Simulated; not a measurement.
**TiPd: the effect of strain**

TiPd:

```
Pd Ti
1.0
     2.78656    0.00000    0.00000
     0.00000    2.81471    0.00000
     0.00000    0.00000    3.86576
Pd Ti
1 1
Direct
  0.50000 0.50000 0.50000
  0.00000 0.00000 0.00000
```

The cell comes from a database or a generator and needn't be the stable form of this composition.

The cell isn't the ideal one: strained by -1 %.

Alike in all runs:

* Program: an electronic-structure code
* Task: single point
* Functional: PBE
* Potentials or basis: built-in PAW
* Cutoff: 420 eV (not typed: the program's choice for these potentials)
* k mesh: 9 × 9 × 7
* Occupations: fermi-dirac, width 0.05 eV
* Spin: no spin polarisation

```tsv
strain	pressure (GPa)
-0.01	?
0.01	1.5
0.02	0.0
```

Task: What does the run with strain -0.01 give?

Result: Pressure 4.8 GPa.

Cost: 3 timed runs behind this (PBE single point; inputs of 2 atoms) needed 1.2 to 1.8 s of wall time each, on 2 threads of Arm Neoverse V2. The hosts were shared with other jobs. The program was a development build.
